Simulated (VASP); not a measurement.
# Find the fault: CdS, quasi-harmonic thermal expansion

CdS, P6_3mc (no. 186), 4 atoms in the cell. LDA, quasi-harmonic thermal expansion; PAW potentials Cd, S (LDA set).

The run ends normally, but its results are wrong: linear expansion at 300 K 12.65 in place of 2.34 10⁻⁶/K; zero point expansion 0.507 in place of 0.397 % of volume.

The input:

INCAR.step1:
```
SYSTEM = CdS
PREC = Accurate
ENCUT = 410
EDIFF = 1E-7
ISMEAR = 0
SIGMA = 0.02
LREAL = .FALSE.
LASPH = .TRUE.
ALGO = Normal
NELM = 120
LWAVE = .FALSE.
LCHARG = .FALSE.
GGA = CA
KPAR = 8
ISIF = 4
IBRION = 2
NSW = 40
EDIFFG = -0.002
```

INCAR.step7:
```
SYSTEM = CdS
PREC = Accurate
ENCUT = 360
EDIFF = 1E-7
ISMEAR = 0
SIGMA = 0.02
LREAL = .FALSE.
LASPH = .TRUE.
ALGO = Normal
NELM = 120
LWAVE = .FALSE.
LCHARG = .FALSE.
GGA = CA
LPHON_DISPERSION = .TRUE.
PHON_NWRITE = -2
KPAR = 2
IBRION = 6
NFREE = 2
POTIM = 0.015
NSW = 1
ISIF = 2
```

KPOINTS.step1:
```
k-points
0
Gamma
  8 8 4
```

KPOINTS.step7:
```
Automatic mesh
0
Gamma
  6 6 4
  0 0 0
```

QPOINTS:
```
q mesh
0
Gamma
  8 8 6
  0 0 0
```

POSCAR.step1:
```
CdS
 1.0000000000000000
     4.0430374126348037    0.0000000000000000    0.0000000000000000
    -2.0215187063174018    3.5013731077875367    0.0000000000000000
     0.0000000000000000    0.0000000000000000    6.5891921894829872
 Cd  S
   2   2
Direct
  0.6666666667000030  0.3333333332999970  0.4994889332943858
  0.3333333332999970  0.6666666667000030  0.9994889332943856
  0.6666666667000030  0.3333333332999970  0.8755110667056141
  0.3333333332999970  0.6666666667000030  0.3755110667056141
```

POSCAR.step2:
```
CdS
 1.0000000000000000
     4.0706357920118146    0.0000000000000000    0.0000000000000000
    -2.0353178960059073    3.5252740054312737    0.0000000000000000
     0.0000000000000000    0.0000000000000000    6.6341710030020229
 Cd  S
   2   2
Direct
  0.6666666667000031  0.3333333332999970  0.4994889332943858
  0.3333333332999970  0.6666666667000030  0.9994889332943858
  0.6666666667000031  0.3333333332999970  0.8755110667056142
  0.3333333332999970  0.6666666667000030  0.3755110667056141
```

POSCAR.step3:
```
CdS
 1.0000000000000000
     4.0978649345774389    0.0000000000000000    0.0000000000000000
    -2.0489324672887195    3.5488551346163382    0.0000000000000000
     0.0000000000000000    0.0000000000000000    6.6785480480818027
 Cd  S
   2   2
Direct
  0.6666666667000030  0.3333333332999970  0.4994889332943858
  0.3333333332999969  0.6666666667000030  0.9994889332943857
  0.6666666667000030  0.3333333332999970  0.8755110667056141
  0.3333333332999969  0.6666666667000030  0.3755110667056141
```

POSCAR.step4:
```
CdS
 1.0000000000000000
     4.1247369478684410    0.0000000000000000    0.0000000000000000
    -2.0623684739342205    3.5721269807771456    0.0000000000000000
     0.0000000000000000    0.0000000000000000    6.7223430571359897
 Cd  S
   2   2
Direct
  0.6666666667000029  0.3333333332999970  0.4994889332943858
  0.3333333332999969  0.6666666667000029  0.9994889332943857
  0.6666666667000029  0.3333333332999970  0.8755110667056141
  0.3333333332999969  0.6666666667000029  0.3755110667056141
```

POSCAR.step5:
```
CdS
 1.0000000000000000
     4.1512633164287971    0.0000000000000000    0.0000000000000000
    -2.0756316582143985    3.5950994898205288    0.0000000000000000
     0.0000000000000000    0.0000000000000000    6.7655747472477401
 Cd  S
   2   2
Direct
  0.6666666667000031  0.3333333332999970  0.4994889332943858
  0.3333333332999970  0.6666666667000030  0.9994889332943856
  0.6666666667000031  0.3333333332999970  0.8755110667056140
  0.3333333332999970  0.6666666667000030  0.3755110667056140
```

POSCAR.step6:
```
CdS
 1.0000000000000000
     4.1774549450541105    0.0000000000000000    0.0000000000000000
    -2.0887274725270553    3.6177821055765049    0.0000000000000000
     0.0000000000000000    0.0000000000000000    6.8082608906478539
 Cd  S
   2   2
Direct
  0.6666666667000031  0.3333333332999970  0.4994889332943858
  0.3333333332999969  0.6666666667000029  0.9994889332943857
  0.6666666667000031  0.3333333332999970  0.8755110667056141
  0.3333333332999969  0.6666666667000029  0.3755110667056141
```

POSCAR.step7:
```
CdS
 1.0000000000000000
     4.0429633782718870    0.0000000000000000    0.0000000000000000
    -2.0214816891359435    3.5013089921483669    0.0000000000000000
     0.0000000000000000    0.0000000000000000    6.5894335130208264
 Cd  S
   2   2
Direct
  0.6666666667000030  0.3333333332999970  0.4995092242092985
  0.3333333332999971  0.6666666667000032  0.9995092242092987
  0.6666666667000030  0.3333333332999970  0.8754907757907014
  0.3333333332999971  0.6666666667000032  0.3754907757907015
```

POSCAR.step8:
```
CdS
 1.0000000000000000
     4.0706357920118146    0.0000000000000000    0.0000000000000000
    -2.0353178960059073    3.5252740054312737    0.0000000000000000
     0.0000000000000000    0.0000000000000000    6.6341710030020229
 Cd  S
   2   2
Direct
  0.6666666667000030  0.3333333332999970  0.4994889332943871
  0.3333333332999970  0.6666666667000030  0.9994889332943873
  0.6666666667000030  0.3333333332999970  0.8755110667056130
  0.3333333332999970  0.6666666667000030  0.3755110667056130
```

POSCAR.step9:
```
CdS
 1.0000000000000000
     4.0978649345774389    0.0000000000000000    0.0000000000000000
    -2.0489324672887195    3.5488551346163382    0.0000000000000000
     0.0000000000000000    0.0000000000000000    6.6785480480818027
 Cd  S
   2   2
Direct
  0.6666666667000027  0.3333333332999970  0.4994889332943870
  0.3333333332999969  0.6666666667000030  0.9994889332943871
  0.6666666667000027  0.3333333332999970  0.8755110667056130
  0.3333333332999969  0.6666666667000030  0.3755110667056130
```

POSCAR.step10:
```
CdS
 1.0000000000000000
     4.1252459570138926    0.0000000000000000    0.0000000000000000
    -2.0626229785069463    3.5725677956287845    0.0000000000000000
     0.0000000000000000    0.0000000000000000    6.7206842358039607
 Cd  S
   2   2
Direct
  0.6666666667000030  0.3333333332999970  0.4993796103485402
  0.3333333332999969  0.6666666667000030  0.9993796103485402
  0.6666666667000030  0.3333333332999970  0.8756203896514599
  0.3333333332999969  0.6666666667000030  0.3756203896514598
```

POSCAR.step11:
```
CdS
 1.0000000000000000
     4.1523626219128706    0.0000000000000000    0.0000000000000000
    -2.0761813109564353    3.5960515162978330    0.0000000000000000
     0.0000000000000000    0.0000000000000000    6.7619929555764866
 Cd  S
   2   2
Direct
  0.6666666667000030  0.3333333332999970  0.4993188123705246
  0.3333333332999970  0.6666666667000027  0.9993188123705244
  0.6666666667000030  0.3333333332999970  0.8756811876294751
  0.3333333332999970  0.6666666667000027  0.3756811876294752
```

POSCAR.step12:
```
CdS
 1.0000000000000000
     4.1788522475134782    0.0000000000000000    0.0000000000000000
    -2.0894261237567391    3.6189922050051622    0.0000000000000000
     0.0000000000000000    0.0000000000000000    6.8037086314892834
 Cd  S
   2   2
Direct
  0.6666666667000030  0.3333333332999970  0.4992746295235006
  0.3333333332999970  0.6666666667000030  0.9992746295235007
  0.6666666667000030  0.3333333332999970  0.8757253704764991
  0.3333333332999970  0.6666666667000030  0.3757253704764994
```

Commands (each step's output is kept before the next begins):
```
cat potpaw_LDA.64/Cd/POTCAR potpaw_LDA.64/S/POTCAR > POTCAR
cp INCAR.step1 INCAR
cp KPOINTS.step1 KPOINTS
cp POSCAR.step1 POSCAR
mpirun -np 8 vasp_std > vasp.out
rm WAVECAR CHG
cp POSCAR.step2 POSCAR
mpirun -np 8 vasp_std > vasp.out
rm WAVECAR CHG
cp POSCAR.step3 POSCAR
mpirun -np 8 vasp_std > vasp.out
rm WAVECAR CHG
cp POSCAR.step4 POSCAR
mpirun -np 8 vasp_std > vasp.out
rm WAVECAR CHG
cp POSCAR.step5 POSCAR
mpirun -np 8 vasp_std > vasp.out
rm WAVECAR CHG
cp POSCAR.step6 POSCAR
mpirun -np 8 vasp_std > vasp.out
rm WAVECAR CHG
cp INCAR.step7 INCAR
cp KPOINTS.step7 KPOINTS
cp POSCAR.step7 POSCAR
mpirun -np 8 vasp_std > vasp.out
rm WAVECAR CHG
cp POSCAR.step8 POSCAR
mpirun -np 8 vasp_std > vasp.out
rm WAVECAR CHG
cp POSCAR.step9 POSCAR
mpirun -np 8 vasp_std > vasp.out
rm WAVECAR CHG
cp POSCAR.step10 POSCAR
mpirun -np 8 vasp_std > vasp.out
rm WAVECAR CHG
cp POSCAR.step11 POSCAR
mpirun -np 8 vasp_std > vasp.out
rm WAVECAR CHG
cp POSCAR.step12 POSCAR
mpirun -np 8 vasp_std > vasp.out
```

## Answer

Cause: primitive cell taken as the supercell. A displaced atom then moves along with its copies in all other cells, so the force constants between cells are lost.

Supercell: 1 × 1 × 1 becomes 2 × 2 × 1.

Changes that mend it:
```
(KPOINTS.step7)
-  6 6 4
+  3 3 4
```

The working inputs serve as the yardstick here. Their own meshes and cutoffs needn't be converged.

Timing: 3 timed runs behind this (inputs of 4 atoms) took 3.2 min to 2 h of wall time each, on 8 MPI ranks of Intel Xeon 6975P-C (Granite Rapids). Among them: LDA relaxation, 2 h. The hosts were shared with other jobs.
